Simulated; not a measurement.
## NbC (Niobocarbide) under changes of volume

One of the cells (11.158 Å³/atom); the others are scaled copies at fixed shape and fractional positions:

```
CELL_PARAMETERS angstrom
0.00000 2.23455 2.23455
2.23455 0.00000 2.23455
2.23455 2.23455 0.00000
ATOMIC_POSITIONS crystal
Nb 0.00000 0.00000 0.00000
C 0.50000 0.50000 0.50000
```

- Program: an electronic-structure code
- Functional: PBE0
- Potentials or basis: built-in PAW
- Cutoff: 420 eV (not typed: the program's choice for these potentials)
- k mesh: 6 × 6 × 6
- Occupations: fermi-dirac, width 0.05 eV
- Spin: no spin polarisation

| volume (Å³/atom) | energy over the lowest point (meV/atom) | pressure (GPa) |
| --- | --- | --- |
| 10.488 | 28.50 | 18.2 |
| 10.711 | 8.87 | 10.1 |
| 10.934 | 0.00 | 2.7 |
| 11.158 | 1.03 | -4.0 |
| 11.381 | 10.79 | -9.9 |
| 11.604 | ? | ? |
| 11.827 | 53.22 | -20.2 |

Problem. What does the run at 11.604 Å³/atom give?

Solution. Energy over the lowest point 28.41 meV/atom; pressure -15.3 GPa.

Worked out: A Birch-Murnaghan fit of order 3 (a polynomial in V^(-2/3)) to the other rows has its minimum at 11.02 Å³/atom with B0 = V·E''(V) = 332 GPa and B' = 4.2. It gives 28.45 meV/atom at 11.604 Å³/atom, against the run's 28.41, and -dE/dV = -15.3 GPa, against -15.3.

Energies are extrapolated to zero smearing.

Caveats: all runs use coarse meshes; the PAW data sets come from PBE, with cores solved anew for the run's functional, which leaves a small shift of forces and pressure; the thresholds are loose for stress.

Run times: 7 timed runs behind this (PBE0 single point; inputs of 2 atoms) needed 14 to 23 s of wall time each (median 15 s), on one NVIDIA H100 GPU, with 2 threads of AMD EPYC 7R13 (Zen 3). The hosts were shared, so the times are rough. The program was a development build.
